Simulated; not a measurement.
Stress against strain in MgI₂

```yaml
crystal:
  lattice:
    - [4.15370, 0.00000, 0.00000]
    - [-2.07685, 3.59721, 0.00000]
    - [0.00000, 0.00000, 6.86200]
  atoms:
    - { symbol: Mg, position: [0.00000, 0.00000, 0.00000] }
    - { symbol: I, position: [0.33333, 0.66667, 0.75763] }
    - { symbol: I, position: [0.66667, 0.33333, 0.24237] }
```

Atoms are numbered in the order listed.

The cell is a measured one (Crystallography Open Database entry 2013551); the temperature and pressure of the measurement aren't taken into account, and nothing was relaxed.

Spin–orbit coupling is left out, though it moves levels of the heavy atoms by tenths of an eV or more.

The calculation used an electronic-structure code, DFT, PBEsol, all-electron LAPW, scalar-relativistic.

The runs use a Γ-centred 7×7×4 k mesh, Fermi–Dirac smearing of 0.03 eV, basis error target 1 meV/atom, no spin polarisation.

The strain is applied along the Cartesian axes of the cell as listed (γ is the engineering shear, twice εxy = εyz = εzx). Fractional coordinates are held (clamped ions).

σ is the change of stress from the unstrained cell, whose pressure is -0.19 GPa (positive in compression); in σ tension is positive, so slopes are stress–strain coefficients at that pressure.

Only quantities that a quadratic follows smoothly over the whole series are listed; rougher ones are left out.

| γ | σxy (GPa) | σyz (GPa) |
| --- | --- | --- |
| -0.0200 | -0.38 | -0.34 |
| -0.0100 | -0.18 | -0.17 |
| 0.0000 | 0.00 | 0.00 |
| 0.0200 | 0.34 | 0.32 |

(1) Fit the series and read off the stiffness at zero strain.

(2) One run, at γ = 0.0100, is withheld. Predict its row.

## Answers

(1) Least-squares fits y = p0 + p1 x + p2 x² to the rows give σxy (GPa): p1 = 18, p2 = -55; σyz (GPa): p1 = 16.5, p2 = -23.

(2) The fits give 0.18, 0.16; the run gave 0.18, 0.16.

Run times: 5 timed runs behind this (inputs of 3 atoms) took 11 to 56 s of wall time each (median 54 s), on one thread of AMD EPYC 9R45 (Zen 5) or Arm Neoverse V1. Launch command: `dft run input.yaml --threads 1 --pin off --max-ram 4096MiB --backend cpu --events-out ev --progress --plain --runs-dir out`. The hosts were shared, so the times are rough. The program was a development build.
